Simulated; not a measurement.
**Electrostatic potentials at the Li nuclei in LiH2N**

Cell: an entry of the Crystallography Open Database (COD), ions relaxed with PBE at fixed cell.

Space group I-4 (No. 82); a = 5.0370, c = 10.2800 Å.

```csv
site,Wyckoff,site symmetry,x,y,z
Li1,2a,-4..,0.0000,0.0000,0.0000
Li2,2c,-4..,0.0000,0.5000,0.2500
Li3,4f,2..,0.0000,0.5000,0.0052
H5,8g,1,0.4085,0.3397,0.1239
H9,8g,1,0.2293,0.1185,0.1930
N,8g,1,0.2283,0.2465,0.1151
```

One atom of each set is listed; the run and its k-mesh use a cell of 16 atoms with edges of 6.25, 6.25, 6.25 Å.

All values are calculated (DFT, PBE, plane waves and PAW, scalar-relativistic, 420 eV cutoff, Γ-centred 8×8×8 k-points, Fermi–Dirac smearing 0.02 eV), not measured.

The potential at a nucleus is that of all electrons and the other nuclei. A higher potential binds the core electrons more strongly, so differences between sites of one element are the initial-state part of core-level shifts.

(1) Rank the Li sites by the potential at the nucleus, lowest first, and give each against the lowest.
A. Li2: 4 N at 2.21 Å
B. Li3: 4 N at 2.06–2.22 Å
C. Li1: 4 N at 2.06 Å

Results:

(1) C (0.00 V), B (0.25 V), A (0.43 V).

Run time: a run of the calculation behind this (16 atoms in its input) took 55 s on one thread of Intel Xeon 6975P-C (Granite Rapids), with a peak memory of 0.64 GiB. Command: `dft run input.yaml --threads 1 --pin off --max-ram 2560MiB --backend cpu --events-out ev --progress --plain --runs-dir out`. The host was shared, and the program was a development build.
